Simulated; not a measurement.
## PtS (P4_2/mmc) at 2 levels of theory

One geometry, relaxed with PBE; plane waves with PAW potentials, scalar-relativistic. No spin polarisation. Gaps are the least over mesh and band path; pressure is positive in compression.

```
Pt S
1.0
     3.53158    0.00000    0.00000
     0.00000    3.53158    0.00000
     0.00000    0.00000    6.11225
Pt S
2 2
Cartesian
  1.7658 0.0000 3.0561
  0.0000 1.7658 0.0000
  0.0000 0.0000 4.5842
  0.0000 0.0000 1.5281
```

```json
{"level": "PBE", "cutoff (eV)": "420", "k mesh": "10×10×6", "gap (eV)": "0.42", "pressure (GPa)": "0.0"}
```

Problem. What comes out on the same cell with r2SCAN?

Solution.
| level | cutoff (eV) | k mesh | gap (eV) | pressure (GPa) |
| --- | --- | --- | --- | --- |
| r2SCAN | 500 | 10×10×6 | 0.74 | -2.6 |

Spin-orbit coupling matters for the bands of heavy elements and is left out.

It was relaxed from a Materials Project cell.

Timing: 3 of the runs behind this (inputs of 4 atoms) took 34 to 95 s of wall time each, on one thread of Arm Neoverse V2. The hosts were shared with other jobs. The program was a development build.
